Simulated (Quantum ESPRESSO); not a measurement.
Crystal: PdPt.

```
CELL_PARAMETERS angstrom
1.38340 0.79871 4.56037
-1.38340 0.79871 4.56037
0.00000 -1.59741 4.56037
ATOMIC_POSITIONS crystal
Pt 0.50000 0.50000 0.50000
Pd 0.00000 0.00000 0.00000
```

The cell comes from a database or a generator and needn't be the stable form of this composition.

* Program: Quantum ESPRESSO 7.5
* Task: single point
* Functional: PBE
* Potentials or basis: SSSP 1.3 efficiency PBE
* Cutoff: 816 eV
* Density cutoff: 5987 eV
* k mesh: 11 × 11 × 11
* Occupations: fermi-dirac, width 0.05 eV
* Spin: no spin polarisation

On this cell: pressure 3.8 GPa; largest force under 0.003 eV/Å; band gap on the k mesh none (metal or under the smearing width).

The same run follows on a disturbed copy (atoms moved at random, drawn with an rms of 0.05 Å):

```xyz
2
Lattice="1.3834 0.7987 4.5604 -1.3834 0.7987 4.5604 0.0000 -1.5974 4.5604" Properties=species:S:1:pos:R:3 pbc="T T T"
Pt    0.0033   -0.0074    6.8658
Pd   -0.0315   -0.0075    0.0033
```

Problem. What does the disturbed cell give?

Solution. The energy (extrapolated to zero smearing) moves by +2.2 meV/atom; pressure 3.9 GPa; largest force 0.269 eV/Å; band gap on the k mesh none (metal or under the smearing width).

Forces on the atoms (eV/Å):
```
Pt  -0.090  0.000 -0.254
Pd   0.090  0.000  0.254
```

Stress tensor (GPa, compression positive):
```
 4.31 -0.04  0.06
-0.04  4.31 -0.03
 0.06 -0.03  2.99
```

Cost: of two timed runs behind this (PBE single point; inputs of 2 atoms), the shorter took 1.7 min of wall time and the longer 6.9 min, on 2 MPI ranks of Arm Neoverse V2. Launch command: `OMP_NUM_THREADS=1 mpirun -n 2 pw.x -nk 2 -in pw.in > pw.out`. The hosts were shared with other jobs.
